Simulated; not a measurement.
Single points with PBEsol, PAW, spin-restricted, at the geometries given.

Problem. Rank them by the largest positive Bader charge, smallest first.
A.
K (420 eV, 3×3×5 mesh on the cell that ran, as a rule the primitive one, fermi-dirac 0.1 eV)
```
K
1.0
    -2.72091    2.72090    5.44179
     2.72087   -2.72086    5.44175
     2.72088    2.72087    0.00000
K
4
Direct
  0.04820 0.00575 0.96405
  0.04204 0.46556 0.58579
  0.54954 0.99047 0.53619
  0.55819 0.52161 0.04769
```
B.
La3AlN (420 eV, 4×4×4 mesh on the cell that ran, as a rule the primitive one, methfessel-paxton 0.1878 eV)
```cif
data_structure
_symmetry_space_group_name_H-M 'P 1'
_symmetry_Int_Tables_number 1
_cell_length_a 4.8822
_cell_length_b 4.9780
_cell_length_c 4.8236
_cell_angle_alpha 90.645
_cell_angle_beta 91.045
_cell_angle_gamma 89.395
_cell_volume 117.20
loop_
_atom_site_label
_atom_site_type_symbol
_atom_site_fract_x
_atom_site_fract_y
_atom_site_fract_z
_atom_site_occupancy
La1 La 0.51138 0.48648 0.00030 1
La2 La 0.99484 0.50086 0.49146 1
La3 La 0.49271 0.00935 0.49852 1
N1 N 0.49794 0.50987 0.50828 1
Al1 Al 0.01642 0.99353 0.00347 1
```
C.
NbS2Cl2 (420 eV, 5×5×4 mesh on the cell that ran, as a rule the primitive one, fermi-dirac 0.0698 eV)
```cif
data_structure
_symmetry_space_group_name_H-M 'C2/m'
_symmetry_Int_Tables_number 12
_cell_length_a 6.3650
_cell_length_b 11.2447
_cell_length_c 6.7858
_cell_angle_alpha 90.000
_cell_angle_beta 111.060
_cell_angle_gamma 90.000
_cell_volume 453.24
loop_
_atom_site_label
_atom_site_type_symbol
_atom_site_symmetry_multiplicity
_atom_site_Wyckoff_symbol
_atom_site_fract_x
_atom_site_fract_y
_atom_site_fract_z
_atom_site_occupancy
Cl1 Cl 8 j 0.22140 0.20770 0.76530 1
Nb1 Nb 4 g 0.00000 0.12950 0.00000 1
S1 S 4 i 0.85320 0.00000 0.67580 1
S2 S 4 i 0.65590 0.00000 0.85230 1
```

Solution. A (+0.01 e), B (+1.03 e), C (+1.73 e).

Origins: K, a known structure type with other elements, at an estimated volume; La3AlN, a known structure type with other elements, at an estimated volume; NbS2Cl2, a database entry at a rescaled volume. Caveats for one or more cells: the k mesh is coarse if the cell is a metal; many states at the Fermi level without spin polarisation, so a magnetic state may lie lower; wide smearing.

Time and hardware: 3 timed runs behind this (inputs of 4 to 10 atoms) took 31 to 80 s of wall time each, on one thread (processor not recorded). The program was a development build.
